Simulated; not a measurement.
A relaxation computed with an electronic-structure code, from input to last step.

```yaml
crystal:
  lattice:
    - [2.7800479564, 0.0, 0.0]
    - [-1.3900239782, 2.407592154, 0.0]
    - [0.0, 0.0, 4.393943315]
  atoms:
    - { symbol: Os, position: [0.3333333333, 0.6666666667, 0.25] }
    - { symbol: Os, position: [0.6666666667, 0.3333333333, 0.75] }
basis:
  ecutwfc: 420
kpoints:
  mp_grid: { grid: [18, 18, 10] }
hamiltonian:
  xc: pbe
scf:
  occupations: { method: gaussian, width: 0.1 }
output:
  forces: true
  stress: true
  eigenvalues: true
  write_density: true
  write_potential: true
  elf: true
  volumetric_format: npy
relax:
  adjacent_minimum: "off"
  f_tol: 0.01
  max_steps: 30
  cell: { stress_tol: 0.1, fix: [volume] }
```

```bash
dft run input.yaml --threads 1 --pin off --max-ram 2560MiB --backend cpu --events-out ev --progress --plain --runs-dir out
```

Method: DFT PBE, scalar-relativistic, plane waves, PAW.

The volume is held at 1.03 times that of the relaxed cell.

Of 4 frames 3 are shown, positions in Å and forces in eV/Å; the SCF threshold varies from step to step. Steps run on the plane waves of an earlier cell, with a Pulay correction in the pressure. The basis is chosen afresh for the last frame, the zero of the energies, and at times for earlier ones too; energy and pressure step there, also at an unchanged geometry. The mark taken_back stands on steps that the optimiser undid.

```xyz
2
Lattice="2.7800 0.0000 0.0000 -1.3900 2.4076 0.0000 0.0000 0.0000 4.3939" Properties=species:S:1:pos:R:3:forces:R:3 pbc="T T T" step=1 free_energy_over_end_meV_per_atom=0.04 pressure_GPa=-10.96
Os    0.0000    1.6051    1.0985    0.0000    0.0000    0.0000
Os    1.3900    0.8025    3.2955    0.0000    0.0000    0.0000
2
Lattice="2.7836 0.0000 0.0000 -1.3918 2.4107 0.0000 0.0000 0.0000 4.3826" Properties=species:S:1:pos:R:3:forces:R:3 pbc="T T T" step=2 free_energy_over_end_meV_per_atom=0.08 pressure_GPa=-10.89 taken_back
Os    0.0000    1.6071    1.0957    0.0000    0.0000    0.0000
Os    1.3918    0.8036    3.2870    0.0000    0.0000    0.0000
2
Lattice="2.7815 0.0000 0.0000 -1.3908 2.4089 0.0000 0.0000 0.0000 4.3893" Properties=species:S:1:pos:R:3:forces:R:3 pbc="T T T" step=4 free_energy_over_end_meV_per_atom=0.00 pressure_GPa=-10.93
Os    0.0000    1.6059    1.0973    0.0000    0.0000    0.0000
Os    1.3908    0.8030    3.2919    0.0000    0.0000    0.0000
```

The run took 20 s on 1 thread of Intel(R) Xeon(R) Platinum 8488C (Sapphire Rapids), with other jobs on the host, peak memory 0.53 GiB.

Spin–orbit coupling is left out, which can shift energies with elements as heavy as these.